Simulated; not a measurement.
# What moves the pressure of ThP?

```xyz
2
Lattice="0.0000 2.9135 2.9135 2.9135 0.0000 2.9135 2.9135 2.9135 0.0000" Properties=species:S:1:pos:R:3 pbc="T T T"
Th    0.0000    0.0000    0.0000
P     2.9135    2.9135    2.9135
```

Atom numbers follow the list: Th1, P2.

The cell is COD entry 2300553, as deposited and not checked against the literature; nothing was relaxed.

These are results of an electronic-structure code, DFT, PBE, all-electron LAPW, scalar-relativistic, not measurements.

Numerical set-up: a Γ-centred 12×12×12 k mesh, Fermi–Dirac smearing of 0.03 eV, basis error target 0.25 meV/atom, no spin polarisation.

Spin–orbit coupling is off unless a change turns it on.

In this reference run the pressure is 1.8 GPa (positive in compression). Each change below is made alone, on the same k mesh, with fractional coordinates held unless an atom is moved; x, y and z are the Cartesian axes.

(1) Order the changes by the shift of the pressure, most negative first.
A. atom 1 (Th) moved by (0.0566, 0.0566, 0.0000) Å
B. z strained by -4 % at fixed volume
C. spin-orbit coupling on
D. x and y strained by -1 %, z held
E. functional pbesol
F. no relativity

Results:

(1) E (-3.3 GPa), C (-0.3 GPa), A (+0.2 GPa), B (+1.1 GPa), D (+2.5 GPa), F (+6.8 GPa).

Time and hardware: 7 timed runs behind this (inputs of 2 atoms) took 13 s to 2.2 min of wall time each (median 27 s), on one thread of Intel Xeon Platinum 8488C (Sapphire Rapids), where recorded. Some hosts were shared with other jobs. The program was a development build.
